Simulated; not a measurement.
# GaNi: energy and pressure over a range of volumes

One table from this session's results is given with a row withheld; the runs are named, their logs left out.

Program: an electronic-structure code. Level of theory: DFT PBE, scalar-relativistic. These are calculated values, not measurements.

1 further run of the same task is left out (it didn't finish).

### The system as given

It takes space group Pm-3m (No. 221, cubic). The conventional cell has a = 2.878 Å, b = 2.878 Å, c = 2.878 Å, α = 90.00°, β = 90.00°, γ = 90.00°. Ga (site symmetry m-3m) is surrounded by 8 Ni at 2.49 Å. Ni (site symmetry m-3m) is surrounded by 8 Ga at 2.49 Å.

Structure file:

```cif
data_structure
_symmetry_space_group_name_H-M 'Pm-3m'
_symmetry_Int_Tables_number 221
_cell_length_a 2.8776
_cell_length_b 2.8776
_cell_length_c 2.8776
_cell_angle_alpha 90.000
_cell_angle_beta 90.000
_cell_angle_gamma 90.000
_cell_volume 23.83
loop_
_atom_site_label
_atom_site_type_symbol
_atom_site_symmetry_multiplicity
_atom_site_Wyckoff_symbol
_atom_site_fract_x
_atom_site_fract_y
_atom_site_fract_z
_atom_site_occupancy
Ga1 Ga 1 a 0.00000 0.00000 0.00000 1
Ni1 Ni 1 b 0.50000 0.50000 0.50000 1
```

The file gives the conventional cell by its symmetry; the runs use the cell typed in the input.

The cell is one relaxed in the Materials Project, used as it stands.

Atoms are numbered in the order of the input: Ga1, Ni2.

The first run:

File input.yaml:

```yaml
crystal:
  lattice:
    - [2.8193380994, 0.0, 0.0]
    - [0.0, 2.8193380994, 0.0]
    - [0.0, 0.0, 2.8193380994]
  atoms:
    - { symbol: Ga, position: [0.0, 0.0, 0.0] }
    - { symbol: Ni, position: [0.5, 0.5, 0.5] }
kpoints:
  mp_grid: { grid: [14, 14, 14] }
scf:
  occupations: { method: fermi_dirac, width: 0.05 }
hamiltonian:
  xc: pbe
  pseudopotentials: { kind: all_electron, lapw: { basis_error: 0.00025 } }
output:
  forces: true
  stress: true
  eigenvalues: true
```

Started as:

```sh
$ dft run input.yaml --threads 1 --pin off --max-ram 2048MiB --backend cpu --events-out ev --progress --plain --runs-dir out
```

Among the steps run: Volume × 0.9405, LAPW; Volume × 0.9405, PAW; Volume × 0.9405, crystal datasets; Volume × 0.98, LAPW; Volume × 0.98, PAW; Volume × 1.02, LAPW; Volume × 1.02, PAW; Volume × 1.06, LAPW; Volume × 1.06, PAW; Volume × 1.06, crystal datasets.

One table of the session follows, with a row left open; its other results are not shown here.

It belongs to the step «Fits». 

| method | volume (Å³/atom) | pressure (GPa) |
| --- | --- | --- |
| LAPW | 11.205 | 20.36 |
| LAPW | 11.676 | 11.11 |
| LAPW | 11.914 | 7.15 |
| LAPW | 12.152 | 3.62 |
| LAPW | 12.629 | -2.36 |
| PAW | 11.205 | 20.28 |
| PAW | 11.676 | 11.05 |
| PAW | 11.914 | 7.10 |
| PAW | 12.152 | 3.57 |
| PAW | 12.629 | ? |
| crystal datasets | 11.205 | 20.36 |
| crystal datasets | 11.914 | 7.16 |
| crystal datasets | 12.629 | -2.36 |

Estimate the missing values for PAW, 12.629.

The run gave: pressure (GPa): -2.40. In the column «pressure (GPa)» it is the lowest.

To keep in mind: Spin polarisation is left out here, though a magnetic state may lie well lower. Warnings in the runs' records: crystal datasets made.

Time and hardware: 13 timed runs behind this (inputs of 2 atoms) needed 5 to 47 s of wall time each (median 24 s), on one thread of Arm Neoverse V1. The hosts were shared with other jobs. The program was a development build.
